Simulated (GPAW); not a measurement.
A run of GPAW 26.7.0:

The input run.py:

```python
from ase.eos import EquationOfState
from ase.io import Trajectory, read
from ase.units import GPa
from gpaw import GPAW, PW

atoms = read('POSCAR')

traj = Trajectory('eos.traj', 'w')
volumes, energies = [], []
for x in [0.94, 0.96, 0.98, 1.0, 1.02, 1.04, 1.06]:
    a = atoms.copy()
    a.set_cell(atoms.cell * x**(1 / 3), scale_atoms=True)
    calc = GPAW(mode=PW(600),
                xc='PBE',
                kpts={'size': (9, 9, 9), 'gamma': True},
                occupations={'name': 'fermi-dirac', 'width': 0.05},
                nbands=27,
                convergence={'density': 1e-05, 'energy': 1e-05},
                maxiter=150,
                txt=f'eos-{x:.2f}.txt')
    a.calc = calc
    energies.append(a.get_potential_energy(force_consistent=True))
    volumes.append(a.get_volume())
    p = -a.get_stress()[:3].mean() / GPa
    calc.write(f'eos-{x:.2f}.gpw')
    traj.write(a)
    print(f'{x:.2f} {volumes[-1]:10.4f} A^3 {energies[-1]:14.6f} eV {p:9.3f} GPa', flush=True)

v0, e0, B = EquationOfState(volumes, energies, eos='birchmurnaghan').fit()
print(f'V0 = {v0:.4f} A^3, E0 = {e0:.6f} eV, B0 = {B / GPa:.2f} GPa')
```

Contents of POSCAR:

```
TiRu
1.0
    3.0670000000      0.0000000000      0.0000000000
    0.0000000000      3.0670000000      0.0000000000
    0.0000000000      0.0000000000      3.0670000000
Ru Ti
1 1
Direct
    0.0000000000      0.0000000000      0.0000000000
    0.5000000000      0.5000000000      0.5000000000
```

Potentials or basis: GPAW PAW data sets (gpaw-data 1.2.1), pw.

The run is started by

```sh
$ OMP_NUM_THREADS=1 python run.py
```

Hardware: 1 thread of Arm Neoverse N1, with other jobs on the host.

Q: Estimate the wall time of this run.

A: It took 3.6 min on 1 thread of Arm Neoverse N1 (shared host), peak memory 0.18 GiB. Counts: scf iterations 70, plane waves 931, bands 27, k points 35.
